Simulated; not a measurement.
**Eu on a Zn site in ZnSe**

Level of theory: PBE+U (Eu 6 eV), collinear spin, scalar-relativistic; plane waves to 420 eV (PAW set soft_2), k-mesh 2×2×2 shifted by half a step. The host itself was relaxed with PBE.

The relaxed host crystal (Kohn–Sham gap 1.15 eV over the whole zone):

```cif
data_structure
_symmetry_space_group_name_H-M 'P 1'
_symmetry_Int_Tables_number 1
_cell_length_a 4.0530
_cell_length_b 4.0530
_cell_length_c 4.0530
_cell_angle_alpha 60.000
_cell_angle_beta 60.000
_cell_angle_gamma 60.000
_cell_volume 47.08
loop_
_atom_site_label
_atom_site_type_symbol
_atom_site_fract_x
_atom_site_fract_y
_atom_site_fract_z
_atom_site_occupancy
Zn1 Zn 0.00000 0.00000 0.00000 1
Se1 Se 0.75000 0.75000 0.75000 1
```

Supercell of 32 atoms, rows of the matrix [[1,-3,1],[1,1,-3],[1,1,1]] times the cell vectors; Eu on a Zn site at (0.000, 0.000, 0.000) in fractions of the cell above. Atoms are relaxed at the host's cell; charged cells sit in a uniform background.

Distances from the Eu atom (Å), by shell of the perfect crystal:

| shell | perfect crystal | charge +1 | charge 0 |
| --- | --- | --- | --- |
| 4 Se | 2.48 | 2.88 | 2.85 |

```tsv
charge	moment of the cell (μB)	moment on Eu (μB)	4f electrons on Eu	gap of the cell on the mesh (eV)	carriers
+1	8.00	6.87	7.0	0.00	in a band of the host or near its edge
0	7.00	6.84	7.0	2.88	none in the bands
```

On this mesh the host's own supercell has a gap of 2.97 eV.

Q: What do these numbers say about the valence and the carriers?

A: The moment on Eu matches Eu2+ (4f7) at charge 0. At charge +1 the moment on Eu stays as at 0, so the hole isn't in its 4f shell. At charge +1 a carrier lies in a band of the host or at its edge (levels aligned by the semicore states), so it isn't shown to be bound to the defect (semilocal functionals spread carriers too far and can miss a bound one), and no level is taken from that state.

Q: Which charge does the defect take as the Fermi level crosses the gap?

A: No transition between neighbouring charges can be given. At the valence band top the charges +1 and 0 tie once band filling is counted. Lowest charge for a Fermi level at mid gap: 0, at the conduction band bottom: 0 (among the charges +1, 0).

No formation energy is given, since the elements' reference energies were found without the U used here.

Caveats: open f or d shells may hold a state above the lowest; at charge +1: bands were filled unevenly over the k points at some point of the run; semilocal functionals make gaps too small, which shifts levels too; small supercell, so energies and levels can be off by tenths of an eV; the atoms kept the symmetry of the start, so a distorted state could lie lower; the program doubts the potential alignment, as is usual in cells this small.

Neutral Eu substitutes isovalently for Zn: it gives up its two 6s electrons to the bonding and keeps a half-filled 4f shell, so it supplies no carriers. The main structural response is a size effect. Eu2+ is much larger than Zn2+ and pushes the Se shell out from 2.48 to 2.85 Å, against the resistance of the surrounding lattice.

Oxidation to Eu3+ should shorten these bonds, yet they are 2.88 Å at charge +1. Together with the nearly unchanged Eu moment, this points to a hole in mainly Se 4p valence states. The cell moment of 8.00 μB means that the unpaired spin left by the hole is parallel to the 4f spin; without the antiparallel arrangement, the sign of the exchange coupling remains open.

The preference for a host hole over Eu3+ depends on where the occupied 4f states lie relative to the Se 4p band, and hence partly on the chosen U. The result therefore doesn't rule out trivalent Eu in real ZnSe.

Run times: 6 of the runs behind this took 1.2 s to 2.2 min of wall time each (median 9.7 s), on 8 threads of Arm Neoverse V1. For example: PBE cell relaxation (2 atoms), 2.3 s; PBE phonon run, 9.3 s; PBE single point (32 atoms), 10 s; PBE+U relaxation (2 runs, 32 atoms), 1.8 to 2.2 min each. Launch command: `dft run input.yaml --threads 8 --pin off --max-ram 16384MiB --backend cpu --events-out ev --progress --plain --runs-dir out`. This isn't a like-for-like benchmark. The machines were shared with other jobs. The program was a development build.
